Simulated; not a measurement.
Write the native input for the program that does the following.

| Property | Result |
| --- | --- |
| Task | relaxation of cell and atoms |
| Functional | LDA |
| Potentials or basis | built-in PAW |
| Cutoff | 420 eV (not typed: the program's choice for these potentials) |
| k mesh | 10 × 10 × 10 |
| Occupations | fermi-dirac, width 0.05 eV |
| Spin | no spin polarisation |
| Target pressure | 30 GPa |
| Target pressure (GPa) | 30 |

Hf:

```
Hf
1.0
     0.00000    2.22000    2.22000
     2.22000    0.00000    2.22000
     2.22000    2.22000    0.00000
Hf
1
Direct
  0.00000 0.00000 0.00000
```

This isn't the form of Hf at room conditions, which is hcp.

These files were run (other wordings do the same):

input.yaml

```yaml
crystal:
  lattice:
    - [0.0, 2.22, 2.22]
    - [2.22, 0.0, 2.22]
    - [2.22, 2.22, 0.0]
  atoms:
    - { symbol: Hf, position: [0.0, 0.0, 0.0] }
hamiltonian:
  xc: lda
  pseudopotentials: { kind: paw }
kpoints:
  mp_grid: { grid: [10, 10, 10] }
scf:
  occupations: { method: fermi_dirac, width: 0.05 }
output:
  forces: true
  stress: true
  eigenvalues: true
relax:
  f_tol: 0.01
  max_steps: 40
  cell: { stress_tol: 0.05, p_target: 30.0 }
```

Potentials or basis: built-in PAW.

Command:

```console
$ dft run input.yaml --threads 2 --pin off --max-ram 5632MiB --backend cpu --events-out ev --progress --plain --runs-dir out
```

Results of the run:

| Property | Result |
| --- | --- |
| Relaxed volume | 17.21 Å³/atom |
| Relaxed cell | a = 2.898 Å, b = 2.898 Å, c = 2.898 Å, α = 60.00°, β = 60.00°, γ = 60.00° |
| Space group after relaxing (to 0.05 Å) | Fm-3m (No. 225) |
| Energy change on relaxing (the enthalpy is what falls) | +270.7 meV/atom |
| Ionic steps | 6 |
| Pressure after relaxing | 30.0 GPa |
| Band gap on the k mesh | none (metal or under the smearing width) |

Caveat: the volume moved by over 15 %; the plane-wave basis is chosen anew once the cell has moved, so the energies of steps on either side of that aren't comparable; the PAW data sets come from PBE, with cores solved anew for the run's functional, which leaves a small shift of forces and pressure.

Wall time 3.8 s on 2 threads of Arm Neoverse V2 (shared host), peak memory 0.29 GiB.
